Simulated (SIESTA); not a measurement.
Runs of SIESTA 5.4.2 on TaSe2. The cell holds a slab with vacuum, 6 atoms: a = 3.437 Å, b = 3.437 Å, c = 24.605 Å, α = 90.00°, β = 90.00°, γ = 120.00°. 

```csv
task,level,potentials or basis,U,hubbard projector method,U from the first cycle,broadening (eV),window from (eV),window to (eV),energy shift,gap on the mesh (eV),largest force (eV/Å)
density of states,PBE+U,"PseudoDojo 0.4 standard (PBE files), DZP (energy shift 0.003 Ry; two zetas on semicore shells)",Ta d U = 6 eV,1,yes,0.2 eV,-25 eV,15 eV,0.003 Ry,none,(b)
electrostatic potential,PBEGcGxHEG,"PseudoDojo 0.5 stringent (PBE files), DZP (energy shift 0.01 Ry)",-,-,-,-,-,-,0.01 Ry,none,1.36
density of states,PBE+U,"PseudoDojo 0.4 standard (PBE files), DZP (energy shift 0.003 Ry; two zetas on semicore shells)",Ta d U = 2 eV,1,yes,0.2 eV,-25 eV,15 eV,0.003 Ry,none,1.72
density of states,PBE+U,"PseudoDojo 0.4 standard (PBE files), DZP (energy shift 0.003 Ry; two zetas on semicore shells)",Ta d U = 4 eV,1,yes,0.2 eV,-25 eV,15 eV,0.003 Ry,none,(a)
density of states,PBE+U,"PseudoDojo 0.4 standard (PBE files), DZP (energy shift 0.003 Ry; two zetas on semicore shells)",Ta d U = 8 eV,1,yes,0.2 eV,-25 eV,15 eV,0.003 Ry,none,1.64
density of states,PBE,"PseudoDojo 0.4 standard (PBE files), DZP (energy shift 0.003 Ry; two zetas on semicore shells)",-,1,yes,0.2 eV,-25 eV,15 eV,0.003 Ry,none,1.74
single point,PBE,"PseudoDojo 0.4 standard (PBE files), DZP (energy shift 0.003 Ry; two zetas on semicore shells)",-,-,-,-,-,-,0.003 Ry,none,1.74
```

Alike in all rows: no spin polarisation; cell as given; k mesh 9 × 9 × 1; smearing fermi-dirac 0.05 eV; grid cutoff 800 Ry.

**Question.** Estimate the missing entries.

**Answer.** (a) 1.70; (b) 1.67.

Caveats: the cell's inner coordinates are idealised or old, which leaves forces on the atoms; the basis of atomic orbitals isn't converged, which shifts pressures, moduli and gaps; U without spin polarisation on a metal has little footing (some runs); the valence orbitals were made in a potential fitted to the semicore shell under them, which widens gaps by tenths of an eV or more (some runs); the potentials were made for another functional, which shifts forces and pressure (some runs).

A k mesh can miss the band edges, and the runs leave out spin-orbit coupling on Se, Ta.

A gap of «none» marks a metal or a gap under the smearing width.

The runs don't all hold the same shells in valence.

Run times: 7 timed runs behind this (inputs of 6 atoms) needed 93 s to 16 min of wall time each (median 2.7 min), on one thread of Arm Neoverse V2. Of these: PBE single point, 1.8 min. The hosts were shared, so the times are rough.
